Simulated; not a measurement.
**Relaxing MnRh**

Method: DFT PBEsol, scalar-relativistic, plane waves, PAW. Settings: 420 eV cutoff, 14×14×14 k-mesh, Gaussian smearing of 0.10 eV, collinear spin.

What was changed: relaxed at 20 GPa.

Other phases may be more stable at this pressure.

Input:

```yaml
crystal:
  lattice:
    - [2.9074557444, 0.0, 0.0]
    - [0.0, 2.9074557444, 0.0]
    - [0.0, 0.0, 2.9074557444]
  atoms:
    - { symbol: Mn, position: [0.0, 0.0, 0.0], spin: 3.59 }
    - { symbol: Rh, position: [0.5, 0.5, 0.5], spin: 0.66 }
basis:
  ecutwfc: 420
kpoints:
  mp_grid: { grid: [14, 14, 14] }
hamiltonian:
  xc: pbesol
scf:
  occupations: { method: gaussian, width: 0.1 }
output:
  forces: true
  stress: true
  eigenvalues: true
  populations: true
magnetization:
  spin_polarized: true
relax:
  adjacent_minimum: "off"
  f_tol: 0.008
  max_steps: 50
  cell: { stress_tol: 0.08, p_target: 20.0 }
```

F is the free energy. Steps run on the plane waves of an earlier cell, but the last one, and at times one on the way, on a freshly chosen basis, so a repeated geometry can differ a little in energy. The relaxation lowers the enthalpy F + PV at the target pressure, so F itself can rise.

Steps:

```csv
step,F − F(1) (eV),largest force component (eV/Å),V (Å³/atom),P (GPa)
1,0.0000,0.000,12.289,20.54
2,-0.0068,0.000,12.316,19.89
3,-0.0057,0.000,12.311,20.00
4,-0.0057,0.000,12.311,20.00
```

Relaxed structure:

```xyz
2
Lattice="2.9092 0.0000 0.0000 0.0000 2.9092 0.0000 0.0000 0.0000 2.9092" Properties=species:S:1:pos:R:3 pbc="T T T"
Mn    0.0000    0.0000    0.0000
Rh    1.4546    1.4546    1.4546
```

It takes space group Pm-3m (No. 221, cubic). Conventional cell: a = 2.909 Å, b = 2.909 Å, c = 2.909 Å, α = 90.00°, β = 90.00°, γ = 90.00°. Mn (site symmetry m-3m) has 8 Rh at 2.52 Å as nearest neighbours. Rh (site symmetry m-3m) has 8 Mn at 2.52 Å as nearest neighbours.

The run converged. The run took of the order of 30 core-seconds.